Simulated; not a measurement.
InGa3N4: random displacements

All numbers below come from an electronic-structure code, DFT PBEsol, scalar-relativistic, plane waves, PAW. Cutoff 420 eV, Γ-centred 12×12×4 k-points, Gaussian smearing of 0.05 eV. No spin polarisation. Energies are free energies at this smearing, counted from the undisturbed cell; pressure is positive in compression.

The undisturbed cell (as given, not relaxed at this level, and it needn't be the usual structure):

```
In Ga N
1.0
     3.30561    0.00000    0.00000
    -1.65280    2.86274    0.00000
     0.00000    0.00000   10.82516
In Ga N
1 3 4
Direct
  0.00000 0.00000 0.99853
  0.66667 0.33333 0.25949
  0.66667 0.33333 0.73801
  0.00000 0.00000 0.49822
  0.66667 0.33333 0.07996
  0.66667 0.33333 0.55597
  0.00000 0.00000 0.31644
  0.00000 0.00000 0.79518
```

After a displacement of all atoms with no net shift and a strain of the cell, the run gives ΔE = 126.6 meV/atom; stress (xx, yy, zz, yz, xz, xy; compression positive) (-5.15, -5.88, -2.22, -1.49, 0.79, -0.68) GPa; gap on the mesh 0.13 eV.

| atom | Fx (eV/Å) | Fy | Fz |
| --- | --- | --- | --- |
| In1 | -0.677 | -0.316 | -0.990 |
| Ga2 | 2.077 | 1.087 | 2.514 |
| Ga3 | -0.731 | 1.009 | 1.270 |
| Ga4 | 0.394 | 1.037 | -1.724 |
| N5 | 0.262 | 0.211 | -1.467 |
| N6 | -0.435 | -0.992 | 1.068 |
| N7 | -2.064 | -1.161 | 0.098 |
| N8 | 1.173 | -0.875 | -0.769 |

Q: Which displacements (Å, in the unstrained cell) and strain were applied?

A:
```csv
atom,ux,uy,uz
In1,0.14,0.08,0.08
Ga2,-0.16,-0.04,-0.10
Ga3,-0.07,-0.13,-0.08
Ga4,-0.01,-0.08,0.04
N5,0.10,0.06,0.03
N6,0.03,0.00,-0.07
N7,0.10,0.02,0.02
N8,-0.14,0.09,0.09
```
Strain (Voigt, engineering shear): (0.0084, 0.0093, -0.0025, 0.0067, -0.0111, 0.0176).

Cost: 1 run of about 2.1 core-minutes, on Arm Neoverse V1 (shared hosts).